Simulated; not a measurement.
## A sheet of GaSe under strain

A free-standing layer, 4 atoms in a cell of 3.770 × 3.770 Å at 120° (P-6m2), 4.81 Å between its outer nuclei. The program: PBE+D3(BJ), PAW, 420 eV, 9×9×1 mesh. It is strained by x per cent equally along both axes, atoms relaxed; y is the tensile stress along x per length. The small cell can't ripple, as a free sheet would under compression.

| x (%) | y (N/m) |
| --- | --- |
| -4.0 | -4.39 |
| -2.0 | -2.00 |
| 0.0 | 0.00 |
| 2.0 | 1.65 |
| 4.0 | 3.01 |
| 7.0 | ? |

Question: Fit y = c1 x + c2 x² to the other rows, give the stiffness, and predict the missing row.

Answer: Least squares on the rows shown. y = 0.9225 x − 0.04316 x². The stiffness C11 + C12 is 100 c1 = 92 N/m, and the parabola would peak at x = 11 %, far outside the rows, so that is no strength. At x = 7.0 the fit asked for gives 4.34 N/m. The run gave 4.57 N/m, so the fit is 0.23 N/m too low, 2.6 % of the span of the series, against an rms of 0.02 N/m on the fitted rows. The row lies outside the fitted range. With a term in x³ added, a fit to the same known rows predicts 4.60 N/m, so most of the miss is curvature that the known rows already hold.

Cost: 7 of the runs behind this (inputs of 4 atoms) took 43 s to 2.5 min of wall time each (median 59 s), on 1 to 2 threads of Arm Neoverse V2 or Intel Xeon at 2.5 GHz (Skylake/Cascade Lake), where recorded. Some hosts were shared, so the times are rough. The program was a development build.
